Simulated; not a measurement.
Runs of the program on NbRu. The structure is cubic, space group Pm-3m (No. 221). The conventional cell has a = 3.184 Å, b = 3.184 Å, c = 3.184 Å, α = 90.00°, β = 90.00°, γ = 90.00°. Ru (site symmetry m-3m) has 8 Nb at 2.76 Å as nearest neighbours. Around Nb (site symmetry m-3m) lie 8 Ru at 2.76 Å.

| task | level | cell | smearing | gap on the mesh (eV) | pressure (GPa) | relaxed volume (Å³/atom) |
| --- | --- | --- | --- | --- | --- | --- |
| single point | PBE | as given | gaussian 0.026 eV | none | -2.2 | - |
| single point | PBE | as given | gaussian 0.025 eV | none | -2.2 | - |
| relaxation of cell and atoms | PBE+D3(BJ) | relaxed | fermi-dirac 0.05 eV | none | 0.0 | (a) |
| relaxation of cell and atoms | PBE+D4 | relaxed | fermi-dirac 0.05 eV | none | 0.0 | 15.72 |
| relaxation of cell and atoms | PBEsol+D3(BJ) | relaxed | fermi-dirac 0.05 eV | none | 0.0 | 15.05 |

Alike in all rows: potentials or basis built-in PAW; no spin polarisation; k mesh 8 × 8 × 8; cutoff (eV) 420.

**Question.** Estimate the missing entries.

**Answer.** (a) 15.52.

Caveats: the plane-wave basis is chosen anew once the cell has moved, so the energies of steps on either side of that aren't comparable (some runs); pairwise dispersion overbinds metals, which lowers pressure and volume (some runs); the PAW data sets come from PBE, with cores solved anew for the run's functional, which leaves a small shift of forces and pressure (some runs).

A k mesh can miss the band edges, and the runs leave out spin-orbit coupling on Nb, Ru.

A gap of «none» marks a metal or a gap under the smearing width.

Wall time of the runs with 2 atoms in the input: PBE single point (2 runs), 0.96 to 1.7 s each; PBE+D3(BJ) cell relaxation, 4.8 s; PBEsol+D3(BJ) cell relaxation, 5.2 s; PBE+D4 cell relaxation, 5.5 s. They ran on 2 threads of Arm Neoverse V1. Launch command: `dft run input.yaml --threads 2 --pin off --max-ram 5632MiB --backend cpu --events-out ev --progress --plain --runs-dir out`. This isn't a like-for-like benchmark. The hosts were shared with other jobs. The program was a development build.
